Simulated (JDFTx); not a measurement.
# CoO (Fm-3m) in JDFTx: equation of state

Aim: energy against volume of CoO in PBEsol, for its equilibrium volume and stiffness.

Program: JDFTx 1.7.0 (patched build). These are calculated values, not measurements. Logs are shortened: lines on timing, memory, paths and dates and some standing lists are left out, and cuts for length are marked. The log counts tension as positive stress, the text compression.

## Step 1: Starting point

It takes space group Fm-3m (No. 225, cubic). Conventional cell: a = 4.263 Å, b = 4.263 Å, c = 4.263 Å, α = 90.00°, β = 90.00°, γ = 90.00°. Around Co (site symmetry m-3m) lie 6 O at 2.13 Å. Around O (site symmetry m-3m) lie 6 Co at 2.13 Å.

## Step 2: Equation of state, PBEsol, collinear spin, ferromagnetic start, 9.10 Å³/atom (volume scaled by 0.94)

Contents of CoO.in:

```
lattice \
    0.0000000000     3.9457250760     3.9457250760 \
    3.9457250760     0.0000000000     3.9457250760 \
    3.9457250760     3.9457250760     0.0000000000
coords-type Lattice
ion Co     0.0000000000     0.0000000000     0.0000000000 1
ion O      0.5000000000     0.5000000000     0.5000000000 1

ion-species pseudo/Co.upf
ion-species pseudo/O.upf
elec-cutoff 48 384
elec-ex-corr gga-PBEsol
kpoint-folding 11 11 11
elec-smearing Fermi 0.0018374661
elec-n-bands 19
spintype z-spin
initial-magnetic-moments Co 2
elec-initial-magnetization 2 no
electronic-SCF nIterations 100 energyDiffThreshold 1e-09
electronic-minimize nIterations 30 energyDiffThreshold 1e-7
forces-output-coords Cartesian

dump-name run.$VAR
dump End Ecomponents EigStats BandEigs Kpoints Forces Stress
```

Potentials or basis: PseudoDojo-SR-PBEsol-0.4.1-standard with smoothed tails.

Command:

```sh
jdftx -c 1 -i CoO.in -o CoO.out
```

Output:

```text
*************** JDFTx 1.7.0 (patched build) ***************

Input parsed successfully to the following command list (including defaults):
[... the input with its defaults ...]

---------- Setting up symmetries ----------

Found 48 point-group symmetries of the bravais lattice
Found 48 space-group symmetries with basis
Applied RMS atom displacement 0 bohrs to make symmetries exact.

---------- Initializing the Grid ----------
R =
[            0      3.94573      3.94573  ]
[      3.94573            0      3.94573  ]
[      3.94573      3.94573            0  ]
unit cell volume = 122.86
G =
[  -0.796202   0.796202   0.796202  ]
[   0.796202  -0.796202   0.796202  ]
[   0.796202   0.796202  -0.796202  ]
Minimum fftbox size, Smin = [  52  52  52  ]
Chosen fftbox size, S = [  54  54  54  ]

---------- Initializing tighter grid for wavefunction operations ----------
R =
[            0      3.94573      3.94573  ]
[      3.94573            0      3.94573  ]
[      3.94573      3.94573            0  ]
unit cell volume = 122.86
G =
[  -0.796202   0.796202   0.796202  ]
[   0.796202  -0.796202   0.796202  ]
[   0.796202   0.796202  -0.796202  ]
Minimum fftbox size, Smin = [  36  36  36  ]
Chosen fftbox size, S = [  36  36  36  ]

---------- Exchange Correlation functional ----------
Initalized PBEsol GGA exchange.
Initalized PBEsol GGA correlation.

---------- Setting up pseudopotentials ----------
Width of ionic core gaussian charges (only for fluid interactions / plotting) set to 0

Reading pseudopotential file 'pseudo/Co.upf':
  'Co' pseudopotential, 'PBESOL' functional
  Generated using ONCVPSP code by D. R. Hamann
  17 valence electrons, 4 orbitals, 6 projectors, 1001 radial grid points, with lMax = 2
    3S    l: 0   occupation:  2.0   eigenvalue: -3.753490
    3P    l: 1   occupation:  6.0   eigenvalue: -2.407467
    3D    l: 2   occupation:  7.0   eigenvalue: -0.302441
    4S    l: 0   occupation:  2.0   eigenvalue: -0.201732
  Core radius for overlap checks: 1.60 bohrs.

Reading pseudopotential file 'pseudo/O.upf':
  'O' pseudopotential, 'PBESOL' functional
  Generated using ONCVPSP code by D. R. Hamann
  6 valence electrons, 2 orbitals, 5 projectors, 936 radial grid points, with lMax = 2
    2S    l: 0   occupation:  2.0   eigenvalue: -0.874950
    2P    l: 1   occupation:  4.0   eigenvalue: -0.329796
  Core radius for overlap checks: 1.39 bohrs.

Initialized 2 species with 2 total atoms.

Folded 1 k-points by 11x11x11 to 1331 k-points.

---------- Setting up k-points, bands, fillings ----------
Reduced to 56 k-points under symmetry.
Computing the number of bands and number of electrons
Calculating initial fillings.
nElectrons:  23.000000   nBands: 19   nStates: 112

----- Setting up reduced wavefunction bases (one per k-point) -----
average nbasis = 1951.380 , ideal nbasis = 1951.490

---------- Setting up ewald sum ----------
Optimum gaussian width for ewald sums = 1.792080 bohr.
Real space sum over 1331 unit cells with max indices [  5  5  5  ]
Reciprocal space sum over 2197 terms with max indices [  6  6  6  ]

---------- Allocating electronic variables ----------
Initializing wave functions:  linear combination of atomic orbitals
Note: number of bands (19) exceeds available atomic orbitals (14)
Co (M=2) pseudo-atom majority spin occupations:   s ( 1 0.5 )  p ( 3 )  d ( 5 )
Co (M=2) pseudo-atom minority spin occupations:   s ( 1 0 )  p ( 3 )  d ( 3.5 )
O pseudo-atom occupations:   s ( 2 )  p ( 4 )
	FillingsUpdate:  mu: +1.198943793  nElectrons: 23.000000  magneticMoment: [ Abs: 0.14730  Tot: +0.14643 ]
LCAOMinimize: Iter:   0  F: -149.7576996313608504  |grad|_K:  1.935e-02  alpha:  1.000e+00
	FillingsUpdate:  mu: +1.158443456  nElectrons: 23.000000  magneticMoment: [ Abs: 0.13329  Tot: +0.13329 ]
LCAOMinimize: Iter:   1  F: -155.0953631609643537  |grad|_K:  1.578e-02  alpha:  3.193e-01  linmin: -1.874e-01  cgtest:  5.163e-01
	FillingsUpdate:  mu: +0.612654816  nElectrons: 23.000000  magneticMoment: [ Abs: 2.01588  Tot: +2.01588 ]
[... 27 lines of inner loops ...]
LCAOMinimize: Iter:  12  F: -158.3367066581041058  |grad|_K:  5.440e-06  alpha:  2.761e-01  linmin: -9.021e-06  cgtest: -5.280e-04
	FillingsUpdate:  mu: +0.578798232  nElectrons: 23.000000  magneticMoment: [ Abs: 2.87179  Tot: +2.86246 ]
LCAOMinimize: Iter:  13  F: -158.3367071394068546  |grad|_K:  1.190e-06  alpha:  8.051e-01  linmin:  1.204e-03  cgtest: -4.938e-03
LCAOMinimize: Converged (|Delta F|<1.000000e-06 for 2 iters).

-------- Electronic minimization -----------
Will mix electronic density at each iteration.
	FillingsUpdate:  mu: +0.578798232  nElectrons: 23.000000  magneticMoment: [ Abs: 2.87179  Tot: +2.86246 ]
	FillingsUpdate:  mu: +0.576889725  nElectrons: 23.000000  magneticMoment: [ Abs: 2.87179  Tot: +2.86246 ]
SCF: Cycle:  0   F: -158.359941459598673   dF: -2.323e-02   |Residual|: 7.416e-02   |deigs|: 7.436e-02
	FillingsUpdate:  mu: +0.560796395  nElectrons: 23.000000  magneticMoment: [ Abs: 2.87489  Tot: +2.85992 ]
SCF: Cycle:  1   F: -158.362466207144308   dF: -2.525e-03   |Residual|: 1.896e-02   |deigs|: 1.650e-02
	FillingsUpdate:  mu: +0.562222000  nElectrons: 23.000000  magneticMoment: [ Abs: 2.85378  Tot: +2.83837 ]
SCF: Cycle:  2   F: -158.362568126508648   dF: -1.019e-04   |Residual|: 1.741e-02   |deigs|: 2.553e-03
	FillingsUpdate:  mu: +0.561537968  nElectrons: 23.000000  magneticMoment: [ Abs: 2.87518  Tot: +2.86027 ]
SCF: Cycle:  3   F: -158.362692294706648   dF: -1.242e-04   |Residual|: 5.233e-03   |deigs|: 1.084e-03
	FillingsUpdate:  mu: +0.561946869  nElectrons: 23.000000  magneticMoment: [ Abs: 2.88783  Tot: +2.87075 ]
SCF: Cycle:  4   F: -158.362697097280972   dF: -4.803e-06   |Residual|: 1.696e-03   |deigs|: 3.980e-04
	FillingsUpdate:  mu: +0.561948960  nElectrons: 23.000000  magneticMoment: [ Abs: 2.88848  Tot: +2.87137 ]
SCF: Cycle:  5   F: -158.362697099259037   dF: -1.978e-09   |Residual|: 1.001e-03   |deigs|: 1.358e-04
	FillingsUpdate:  mu: +0.561955991  nElectrons: 23.000000  magneticMoment: [ Abs: 2.88559  Tot: +2.86881 ]
SCF: Cycle:  6   F: -158.362697360597224   dF: -2.613e-07   |Residual|: 3.234e-04   |deigs|: 1.759e-03
	FillingsUpdate:  mu: +0.562004810  nElectrons: 23.000000  magneticMoment: [ Abs: 2.88499  Tot: +2.86819 ]
SCF: Cycle:  7   F: -158.362697386144163   dF: -2.555e-08   |Residual|: 1.148e-04   |deigs|: 7.734e-04
	FillingsUpdate:  mu: +0.561992061  nElectrons: 23.000000  magneticMoment: [ Abs: 2.88522  Tot: +2.86843 ]
SCF: Cycle:  8   F: -158.362697391458482   dF: -5.314e-09   |Residual|: 5.426e-05   |deigs|: 1.701e-04
	FillingsUpdate:  mu: +0.561989907  nElectrons: 23.000000  magneticMoment: [ Abs: 2.88514  Tot: +2.86836 ]
SCF: Cycle:  9   F: -158.362697391961973   dF: -5.035e-10   |Residual|: 1.666e-05   |deigs|: 8.917e-05
	FillingsUpdate:  mu: +0.561991706  nElectrons: 23.000000  magneticMoment: [ Abs: 2.88511  Tot: +2.86833 ]
SCF: Cycle: 10   F: -158.362697392083760   dF: -1.218e-10   |Residual|: 3.469e-06   |deigs|: 6.014e-05
SCF: Converged (|Delta E|<1.000000e-09 for 2 iters).

Setting wave functions to eigenvectors of Hamiltonian

# Stress tensor in Cartesian coordinates [Eh/a0^3]:
[  2.16601e-05            0            0  ]
[            0  2.16601e-05            0  ]
[            0            0  2.16601e-05  ]

# Ionic positions in lattice coordinates:
ion Co   0.000000000000000   0.000000000000000   0.000000000000000 1
ion O   0.500000000000000   0.500000000000000   0.500000000000000 1

# Forces in Cartesian coordinates:
force Co  -0.000000000000000  -0.000000000000000   0.000000000000000 1
force O  -0.000000000000000  -0.000000000000000   0.000000000000000 1

# Energy components:
   Eewald =     -108.4962617524653581
       EH =       44.2803607739894005
     Eloc =     -130.4710361368075837
      Enl =      -21.8379238358037142
      Exc =      -31.9704072475200221
 Exc_core =       10.9079079821543878
       KE =       79.2257966264656091
-------------------------------------
     Etot =     -158.3615635899872700
       TS =        0.0011338020964812
-------------------------------------
        F =     -158.3626973920837600

IonicMinimize: Iter:   0  F: -158.362697392083760  |grad|_K:       -nan
IonicMinimize: None of the convergence criteria satisfied after 0 iterations.

#--- Lowdin population analysis ---
# oxidation-state Co +1.087
# magnetic-moments Co +2.483
# oxidation-state O -0.961
# magnetic-moments O +0.392

Dumping 'run.eigStats' ...
	eMin: -2.981757 at state 0 ( [ +0.000000 +0.000000 +0.000000 ] spin 1 )
	HOMO: +0.561561 at state 83 ( [ +0.000000 +0.272727 -0.454545 ] spin -1 )
	mu  : +0.561992
	LUMO: +0.562071 at state 101 ( [ +0.090909 +0.272727 -0.181818 ] spin -1 )
	eMax: +1.643933 at state 86 ( [ +0.000000 +0.363636 +0.363636 ] spin -1 )
	HOMO-LUMO gap: +0.000510
	Optical gap  : +0.000676 at state 101 ( [ +0.090909 +0.272727 -0.181818 ] spin -1 )
Done!
```

It took 1.7 min on 1 thread of Intel Xeon 6975P-C (Granite Rapids), shared host; peak memory 0.22 GiB.

Results:

- Free energy: -4309.2685 eV
- Pressure: -0.6 GPa
- Band gap on the k mesh: none (metal or under the smearing width)
- Net moment: 2.87 μB per cell
- Absolute moment: 2.89 μB per cell
- Site moments: Co +2.48; O +0.39 μB
- Loewdin charges: Co +1.09; O -0.96 e

Caveat: a cell with one magnetic atom can't hold antiferromagnetic order, which such compounds often take; semilocal functionals often make such compounds metallic where correlation or magnetic order opens a gap, which also shifts bond lengths.

## Step 3: Equation of state, PBEsol, collinear spin, ferromagnetic start, 9.30 Å³/atom (volume scaled by 0.96)

Changes to CoO.in since step 2:

```diff
@@ -1,5 +1,5 @@
 lattice \
-    0.0000000000     3.9457250760     3.9457250760 \
-    3.9457250760     0.0000000000     3.9457250760 \
-    3.9457250760     3.9457250760     0.0000000000
+    0.0000000000     3.9735127879     3.9735127879 \
+    3.9735127879     0.0000000000     3.9735127879 \
+    3.9735127879     3.9735127879     0.0000000000
 coords-type Lattice
```

Potentials or basis: PseudoDojo-SR-PBEsol-0.4.1-standard with smoothed tails.

Command:

```sh
jdftx -c 1 -i CoO.in -o CoO.out
```

It took 1.9 min on 1 thread of Intel Xeon 6975P-C (Granite Rapids), shared host; peak memory 0.22 GiB.

The run converged. Its results:

```yaml
Free_energy: -4309.2626 eV
Pressure: -4.4 GPa
Band_gap_on_the_k_mesh: none (metal or under the smearing width)
Net_moment: 2.92 μB per cell
Absolute_moment: 2.94 μB per cell
Site_moments: Co +2.52; O +0.41 μB
Loewdin_charges: Co +1.09; O -0.97 e
```

Caveat: a cell with one magnetic atom can't hold antiferromagnetic order, which such compounds often take; semilocal functionals often make such compounds metallic where correlation or magnetic order opens a gap, which also shifts bond lengths.

## Step 4: Equation of state, PBEsol, collinear spin, ferromagnetic start, 9.49 Å³/atom (volume scaled by 0.98)

Changes to CoO.in since step 3:

```diff
@@ -1,5 +1,5 @@
 lattice \
-    0.0000000000     3.9735127879     3.9735127879 \
-    3.9735127879     0.0000000000     3.9735127879 \
-    3.9735127879     3.9735127879     0.0000000000
+    0.0000000000     4.0009171903     4.0009171903 \
+    4.0009171903     0.0000000000     4.0009171903 \
+    4.0009171903     4.0009171903     0.0000000000
 coords-type Lattice
```

Command:

```sh
jdftx -c 1 -i CoO.in -o CoO.out
```

Run time: 1.9 min. Hardware: 1 thread of Intel Xeon 6975P-C (Granite Rapids), shared host; peak memory 0.22 GiB.

The run converged. Its results:

```
Free energy            : -4309.2479 eV
Pressure               : -7.8 GPa
Band gap on the k mesh : none (metal or under the smearing width)
Net moment             : 2.96 μB per cell
Absolute moment        : 2.98 μB per cell
Site moments           : Co +2.56; O +0.41 μB
Loewdin charges        : Co +1.10; O -0.97 e
```

Caveat: a cell with one magnetic atom can't hold antiferromagnetic order, which such compounds often take; semilocal functionals often make such compounds metallic where correlation or magnetic order opens a gap, which also shifts bond lengths.

## Step 5: Equation of state, PBEsol, collinear spin, ferromagnetic start, 9.68 Å³/atom

Changes to CoO.in since step 4:

```diff
@@ -1,5 +1,5 @@
 lattice \
-    0.0000000000     4.0009171903     4.0009171903 \
-    4.0009171903     0.0000000000     4.0009171903 \
-    4.0009171903     4.0009171903     0.0000000000
+    0.0000000000     4.0279512346     4.0279512346 \
+    4.0279512346     0.0000000000     4.0279512346 \
+    4.0279512346     4.0279512346     0.0000000000
 coords-type Lattice
```

Command:

```sh
jdftx -c 1 -i CoO.in -o CoO.out
```

Wall time 1.9 min (1 thread of Intel Xeon 6975P-C (Granite Rapids), shared host); peak memory 0.23 GiB.

Results (log left out):

```
Free energy            : -4309.2251 eV
Pressure               : -11.1 GPa
Band gap on the k mesh : none (metal or under the smearing width)
Net moment             : 2.98 μB per cell
Absolute moment        : 3.00 μB per cell
Site moments           : Co +2.57; O +0.42 μB
Loewdin charges        : Co +1.10; O -0.98 e
```

Caveat: a cell with one magnetic atom can't hold antiferromagnetic order, which such compounds often take; semilocal functionals often make such compounds metallic where correlation or magnetic order opens a gap, which also shifts bond lengths.

## Step 6: Equation of state, PBEsol, collinear spin, ferromagnetic start, 9.88 Å³/atom (volume scaled by 1.02)

Changes to CoO.in since step 5:

```diff
@@ -1,5 +1,5 @@
 lattice \
-    0.0000000000     4.0279512346     4.0279512346 \
-    4.0279512346     0.0000000000     4.0279512346 \
-    4.0279512346     4.0279512346     0.0000000000
+    0.0000000000     4.0546271857     4.0546271857 \
+    4.0546271857     0.0000000000     4.0546271857 \
+    4.0546271857     4.0546271857     0.0000000000
 coords-type Lattice
```

Potentials or basis: PseudoDojo-SR-PBEsol-0.4.1-standard with smoothed tails.

Command:

```sh
jdftx -c 1 -i CoO.in -o CoO.out
```

Wall time 1.8 min (1 thread of Intel Xeon 6975P-C (Granite Rapids), shared host); peak memory 0.24 GiB.

It converged, with:

* Free energy: -4309.1947 eV
* Pressure: -14.1 GPa
* Band gap on the k mesh: none (metal or under the smearing width)
* Net moment: 2.99 μB per cell
* Absolute moment: 3.01 μB per cell
* Site moments: Co +2.58; O +0.42 μB
* Loewdin charges: Co +1.11; O -0.98 e

Caveat: a cell with one magnetic atom can't hold antiferromagnetic order, which such compounds often take; semilocal functionals often make such compounds metallic where correlation or magnetic order opens a gap, which also shifts bond lengths.

## Step 7: Equation of state, PBEsol, collinear spin, ferromagnetic start, 10.07 Å³/atom (volume scaled by 1.04)

Changes to CoO.in since step 6:

```diff
@@ -1,5 +1,5 @@
 lattice \
-    0.0000000000     4.0546271857     4.0546271857 \
-    4.0546271857     0.0000000000     4.0546271857 \
-    4.0546271857     4.0546271857     0.0000000000
+    0.0000000000     4.0809566714     4.0809566714 \
+    4.0809566714     0.0000000000     4.0809566714 \
+    4.0809566714     4.0809566714     0.0000000000
 coords-type Lattice
```

Command:

```sh
jdftx -c 1 -i CoO.in -o CoO.out
```

It took 1.9 min on 1 thread of Intel Xeon 6975P-C (Granite Rapids), shared host; peak memory 0.24 GiB.

The run converged. Its results:

- Free energy: -4309.1573 eV
- Pressure: -16.8 GPa
- Band gap on the k mesh: none (metal or under the smearing width)
- Net moment: 3.00 μB per cell
- Absolute moment: 3.02 μB per cell
- Site moments: Co +2.59; O +0.41 μB
- Loewdin charges: Co +1.11; O -0.98 e

Caveat: a cell with one magnetic atom can't hold antiferromagnetic order, which such compounds often take; semilocal functionals often make such compounds metallic where correlation or magnetic order opens a gap, which also shifts bond lengths.

## Step 8: Equation of state, PBEsol, collinear spin, ferromagnetic start, 10.27 Å³/atom (volume scaled by 1.06)

Changes to CoO.in since step 7:

```diff
@@ -1,5 +1,5 @@
 lattice \
-    0.0000000000     4.0809566714     4.0809566714 \
-    4.0809566714     0.0000000000     4.0809566714 \
-    4.0809566714     4.0809566714     0.0000000000
+    0.0000000000     4.1069507269     4.1069507269 \
+    4.1069507269     0.0000000000     4.1069507269 \
+    4.1069507269     4.1069507269     0.0000000000
 coords-type Lattice
```

Command:

```sh
jdftx -c 1 -i CoO.in -o CoO.out
```

It took 2.1 min on 1 thread of Intel Xeon 6975P-C (Granite Rapids), shared host; peak memory 0.24 GiB.

The run converged. Its results:

```
Free energy            : -4309.1137 eV
Pressure               : -19.3 GPa
Band gap on the k mesh : none (metal or under the smearing width)
Net moment             : 3.00 μB per cell
Absolute moment        : 3.02 μB per cell
Site moments           : Co +2.59; O +0.41 μB
Loewdin charges        : Co +1.11; O -0.98 e
```

Caveat: a cell with one magnetic atom can't hold antiferromagnetic order, which such compounds often take; semilocal functionals often make such compounds metallic where correlation or magnetic order opens a gap, which also shifts bond lengths.

## Step 9: Equation of state, PBEsol, collinear spin, ferromagnetic start

Potentials or basis: PseudoDojo-SR-PBEsol-0.4.1-standard with smoothed tails.

This step only gathers the single runs of the series.

Results:

```
Equilibrium volume : 9.08 Å³/atom (rough: see the caveat)
Bulk modulus       : 187 GPa (rough)
```

Energy against volume, from the lowest point:
```csv
volume (Å³/atom),energy (meV/atom)
9.103,0.00
9.297,2.98
9.490,10.31
9.684,21.72
9.878,36.92
10.071,55.60
10.265,77.39
```

Caveat: the minimum lies near or beyond the end of the volumes run; the fit is doubtful: noisy points or a state that changes with volume.
